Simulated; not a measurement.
## BN: from supercell energies to defect levels (H interstitial)

These are results of DFT PBE, scalar-relativistic, plane waves, PAW, not measurements. (420 eV cutoff, 2×2×2 k-mesh, Gaussian smearing of 0.01 eV, collinear spin in charge 0 alone)

Host crystal, relaxed:

```
CELL_PARAMETERS angstrom
2.51218 0.00000 0.00000
-1.25609 2.17561 0.00000
0.00000 0.00000 8.34316
ATOMIC_POSITIONS crystal
B 0.33333 0.66667 0.25000
B 0.66667 0.33333 0.75000
N 0.33333 0.66667 0.75000
N 0.66667 0.33333 0.25000
```

The H interstitial was set at (0.000, 0.000, 0.000) of the host cell, in a supercell of 48 sites (547 Å³), relaxed at fixed cell in each charge q. The host's Kohn–Sham gap is 4.40 eV and its static dielectric constant 4.4 (mean). For each charge: the supercell's free energy over the neutral one with q electrons exchanged at the valence band top, F(q) − F(0) + qE_v; the image-charge term; and the term that aligns the potential far from the defect with the host's.

```
 q F(q) − F(0) + qE_v (eV) image charge (eV) alignment (eV)
+1                    0.006              0.571          -0.029
 0                    0.000              0.000           0.000
-1                    2.697              0.571          -0.052
```

Question: Add the terms and find the levels between neighbouring charges, ε(q/q′) = [A(q′) − A(q)]/(q − q′), with and without the two corrections.

Answer: A(q): 0.547 eV for +1, 0.000 eV for 0, 3.216 eV for -1.
```csv
level,corrected (eV over E_v),uncorrected (eV)
(+1/0),-0.55,-0.01
(0/-1),3.22,2.70
```

As a check, a point charge in a simple cubic cell of this volume has q²αe²/(2εL) = 0.573 q² eV (e² = 14.40 eV Å, α = 2.837, L = 8.18 Å); the shape of the real cell and the anisotropy of ε can change it somewhat. The term grows as q², so it pushes donor levels down and acceptor levels up. The program doubts the alignment for q = +1, -1, so levels beside it are uncertain by about that term.

Question: Which of these charges is lowest with the Fermi level at the valence band top, at mid-gap and at the conduction band bottom?

Answer: The line A(q) + qE_F that lies lowest gives the charge: 0 at E_F = 0.00 eV, 0 at E_F = 2.20 eV, -1 at E_F = 4.40 eV. (+1/0) falls outside this Kohn–Sham gap, so the change of charge isn't reached within it; the real gap is usually wider and may hold a localised level, while a level that comes from a carrier in the host's bands only marks the band edge and moves with it. Charges beyond those computed could lie lower near the band edges.

Question: The neutral defect forms at 2.45 eV with atoms taken from and returned to the elements. What are the formation energies at those three Fermi levels, and what share of sites would hold the defect at 1200 K with E_F at mid-gap, if the host still stood at that temperature?

Answer: E_f = E_f(0) + A(q) + qE_F = 2.45, 2.45, 1.26 eV. In the dilute limit the share is exp(−E_f/k_BT) = exp(−2.445/0.1034) = 5.4×10⁻¹¹, leaving out degeneracy and vibrational entropy. This is the H-rich limit; a poorer supply of H, or a competing compound of it, raises E_f. The small cell and the narrow Kohn–Sham gap leave errors of tenths of an eV or more, which change the share by orders of magnitude.

Time and hardware: 7 of the runs behind this (inputs of 2 to 49 atoms) needed 0.82 to 36 s of wall time each (median 5 s), on 1 to 8 threads of Arm Neoverse V2 or Intel Xeon 6975P-C (Granite Rapids), where recorded. Of these: PBE single point (48 atoms), 5 s on 4 threads; PBE relaxation (3 runs, 49 atoms), 17 to 36 s each on 4 threads. Launch command of the longest: `dft run input.yaml --threads 4 --pin off --max-ram 8192MiB --backend cpu --events-out ev --progress --plain --runs-dir out`. Each time covers all that its run computed. Some machines were shared, and the program was a development build.
